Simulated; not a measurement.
TlI:

```
Tl I
1.0
     4.19800    0.00000    0.00000
     0.00000    4.19800    0.00000
     0.00000    0.00000    4.19800
Tl I
1 1
Direct
  0.00000 0.00000 0.00000
  0.50000 0.50000 0.50000
```

Base run:

- Program: an electronic-structure code
- Functional: HSE06
- Potentials or basis: all-electron PAW datasets made for the crystal
- Cutoff: 290 eV (chosen from the basis error)
- k mesh: 4 × 4 × 4
- Occupations: fermi-dirac, width 0.05 eV
- Spin: no spin polarisation

Its results: band gap on the k mesh 2.25 eV, indirect (least direct gap 2.59 eV); pressure 1.1 GPa.

Problem. The run is repeated on the same cell with these changes: functional from HSE06 to PBE0. What comes out?

Solution. Band gap on the k mesh 2.88 eV, indirect (least direct gap 3.21 eV); pressure 1.1 GPa.

Caveats: spin-orbit coupling is left out, which as a rule narrows the gap of such compounds by several tenths of an eV.

A k mesh can miss the band edges.

Wall-clock times with 2 atoms in the input: HSE06 single point, 2.2 min; PBE0 single point, 3.3 min. They ran on one thread of AMD EPYC 7R43 (Zen 3). The times give a sense of scale, and aren't a controlled comparison. The hosts were shared with other jobs. The program was a development build.
